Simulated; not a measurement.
**ZrMo2O8 — ⁹¹Zr nuclear quadrupole resonance**

Cell: an entry of the Crystallography Open Database (COD), its atoms then relaxed with PBE in this cell.

```cif
data_ZrMo2O8
_symmetry_space_group_name_H-M 'C2/c'
_symmetry_Int_Tables_number 15
_cell_length_a 11.4330
_cell_length_b 7.9350
_cell_length_c 7.4600
_cell_angle_alpha 90.000
_cell_angle_beta 122.320
_cell_angle_gamma 90.000
loop_
_atom_site_label
_atom_site_type_symbol
_atom_site_symmetry_multiplicity
_atom_site_Wyckoff_symbol
_atom_site_fract_x
_atom_site_fract_y
_atom_site_fract_z
Zr Zr 4 e 0.5000 0.4797 0.7500
Mo Mo 8 f 0.7161 0.7795 0.7574
O7 O 8 f 0.6297 0.9635 0.6634
O11 O 8 f 0.6533 0.6646 0.9388
O15 O 8 f 0.3532 0.2958 0.7109
O19 O 8 f 0.5930 0.6134 0.5798
```

One atom of each set is listed; the run and its k-mesh use a cell of 22 atoms with edges of 6.96, 6.96, 7.46 Å.

The numbers come from a DFT calculation (PBE, plane waves and PAW, scalar-relativistic, 420 eV cutoff, Γ-centred 4×4×4 k-points, Fermi–Dirac smearing 0.02 eV).

⁹¹Zr: I = 5/2, Q = -176.0 mb (year-2017 value). Static lattice, zero field.

(1) The simulated lines lie at 2.78, 4.88 MHz. What are |C_Q|, η and |V_zz| at Zr?

Results:

(1) For I = 5/2 and η = 0 the lines are 3|C_Q|/20 and twice that; η pulls their ratio below 2. Here |C_Q| = 16.6 MHz, η = 0.33 and |V_zz| = 3.90 × 10²¹ V/m². The calculation gives V_zz positive; the lines don't show the sign. The site has 8 O at 2.12–2.30 Å.

Without spin–orbit coupling (the program notes it for Zr) the gradients can shift by some per cent, and by up to a factor of two, as the program warns.

The run behind this (22 atoms in its input) took 9.6 min (wall time) on one thread of Arm Neoverse N1. Command: `dft run input.yaml --threads 1 --pin off --max-ram 3072MiB --backend cpu --events-out ev --progress --plain --runs-dir out`. The host was shared, and the program was a development build.
